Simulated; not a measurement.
Wanted: the native input for a run.

- Task: relaxation of cell and atoms
- Functional: PBE
- Dispersion: D4
- Potentials or basis: built-in PAW
- Cutoff: 420 eV (not typed: the program's choice for these potentials)
- k mesh: 5 × 5 × 5
- Occupations: fermi-dirac, width 0.05 eV
- Spin: no spin polarisation

The system is ZrO2.

```
CELL_PARAMETERS angstrom
5.14870 0.00000 0.00000
0.00000 5.20230 0.00000
-0.84776 0.00000 5.25516
ATOMIC_POSITIONS crystal
Zr 0.27620 0.46030 0.70900
Zr 0.72380 0.96030 0.79100
Zr 0.72380 0.53970 0.29100
Zr 0.27620 0.03970 0.20900
O 0.06940 0.16850 0.84630
O 0.93060 0.66850 0.65370
O 0.93060 0.83150 0.15370
O 0.06940 0.33150 0.34630
O 0.44900 0.74410 0.97920
O 0.55100 0.24410 0.52080
O 0.55100 0.25590 0.02080
O 0.44900 0.75590 0.47920
```

One way to write it, as run:

input.yaml

```yaml
crystal:
  lattice:
    - [5.1487, 0.0, 0.0]
    - [0.0, 5.2023, 0.0]
    - [-0.8477618041, 0.0, 5.2551587544]
  atoms:
    - { symbol: Zr, position: [0.2762, 0.4603, 0.709] }
    - { symbol: Zr, position: [0.7238, 0.9603, 0.791] }
    - { symbol: Zr, position: [0.7238, 0.5397, 0.291] }
    - { symbol: Zr, position: [0.2762, 0.0397, 0.209] }
    - { symbol: O, position: [0.0694, 0.1685, 0.8463] }
    - { symbol: O, position: [0.9306, 0.6685, 0.6537] }
    - { symbol: O, position: [0.9306, 0.8315, 0.1537] }
    - { symbol: O, position: [0.0694, 0.3315, 0.3463] }
    - { symbol: O, position: [0.449, 0.7441, 0.9792] }
    - { symbol: O, position: [0.551, 0.2441, 0.5208] }
    - { symbol: O, position: [0.551, 0.2559, 0.0208] }
    - { symbol: O, position: [0.449, 0.7559, 0.4792] }
hamiltonian:
  xc: pbe
  pseudopotentials: { kind: paw }
  dispersion: d4
kpoints:
  mp_grid: { grid: [5, 5, 5] }
scf:
  occupations: { method: fermi_dirac, width: 0.05 }
output:
  forces: true
  stress: true
relax:
  f_tol: 0.01
  max_steps: 40
  cell: { stress_tol: 0.05 }
```

Potentials or basis: built-in PAW.

Run with:

```console
$ dft run input.yaml --threads 2 --pin off --max-ram 5120MiB --backend cpu --events-out ev --progress --plain --runs-dir out
```

Results of the run:

```
Relaxed volume                         : 11.81 Å³/atom
Relaxed cell                           : a = 5.153 Å, b = 5.229 Å, c = 5.331 Å, α = 90.00°, β = 99.47°, γ = 90.00°
Space group after relaxing (to 0.05 Å) : P2_1/c (No. 14)
Energy gained by relaxing              : 1.2 meV/atom
Ionic steps                            : 9
Pressure after relaxing                : 0.0 GPa
Band gap on the k mesh                 : 3.68 eV
```

Caveat: odd divisions of the mesh miss points on the zone boundary, where band edges often lie, so the gap on the mesh can be too wide; the plane-wave basis is chosen anew once the cell has moved, so the energies of steps on either side of that aren't comparable; the pressure holds a Pulay correction of +0.7 GPa for the finite cutoff.

Wall time 84 s on 2 threads of Arm Neoverse V1 (shared host), peak memory 0.58 GiB.
